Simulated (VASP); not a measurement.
Here is a VASP 6.6.1 calculation.

INCAR

```
SYSTEM = MgF2
PREC = Accurate ; ENCUT = 520
EDIFF = 1E-6 ; ISMEAR = -1
SIGMA = 0.02 ; LREAL = .False.
LASPH = .True. ; NELM = 100
ALGO = Fast ; ISIF = 2
LWAVE = .False. ; LCHARG = .False.
GGA = PE ; IBRION = 2
NSW = 80 ; EDIFFG = -0.02
```

Contents of KPOINTS:

```
regular mesh
0
Gamma
  4 4 4
  0 0 0
```

POSCAR

```
MgF2
1.0
    4.7615000000      0.0000000000      0.0000000000
    0.0000000000      4.7615000000      0.0000000000
    0.0000000000      0.0000000000      4.7615000000
Mg F
4 8
Direct
    0.0000000000      0.0000000000      0.0000000000
    0.5000000000      0.0000000000      0.5000000000
    0.5000000000      0.5000000000      0.0000000000
    0.0000000000      0.5000000000      0.5000000000
    0.3451000000      0.3451000000      0.3451000000
    0.1549000000      0.6549000000      0.8451000000
    0.8451000000      0.1549000000      0.6549000000
    0.6549000000      0.8451000000      0.1549000000
    0.6549000000      0.6549000000      0.6549000000
    0.8451000000      0.3451000000      0.1549000000
    0.1549000000      0.8451000000      0.3451000000
    0.3451000000      0.1549000000      0.8451000000
```

Potentials or basis: VASP PAW PBE potentials, release 64 (Mg, F).

The run is started by

```sh
$ cat potpaw_PBE.64/Mg/POTCAR potpaw_PBE.64/F/POTCAR > POTCAR
$ mpirun -np 1 vasp_std > vasp.out
```

Question: Estimate the band gap on the k mesh.

Answer: 7.89 eV, direct.

Final structure:
```cif
data_structure
_symmetry_space_group_name_H-M 'P 1'
_symmetry_Int_Tables_number 1
_cell_length_a 4.7615
_cell_length_b 4.7615
_cell_length_c 4.7615
_cell_angle_alpha 90.000
_cell_angle_beta 90.000
_cell_angle_gamma 90.000
_cell_volume 107.95
loop_
_atom_site_label
_atom_site_type_symbol
_atom_site_fract_x
_atom_site_fract_y
_atom_site_fract_z
_atom_site_occupancy
Mg1 Mg 0.00000 0.00000 0.00000 1
Mg2 Mg 0.50000 0.00000 0.50000 1
Mg3 Mg 0.50000 0.50000 0.00000 1
Mg4 Mg 0.00000 0.50000 0.50000 1
F1 F 0.34510 0.34510 0.34510 1
F2 F 0.15490 0.65490 0.84510 1
F3 F 0.84510 0.15490 0.65490 1
F4 F 0.65490 0.84510 0.15490 1
F5 F 0.65490 0.65490 0.65490 1
F6 F 0.84510 0.34510 0.15490 1
F7 F 0.15490 0.84510 0.34510 1
F8 F 0.34510 0.15490 0.84510 1
```

Caveat: the relaxation stopped at its first step, so nothing moved.

Time and hardware: the PBE relaxation behind this (12 atoms in its input) took 28 s of wall time on one MPI rank of Intel Xeon 6975P-C (Granite Rapids). The host was shared, so the time is rough.
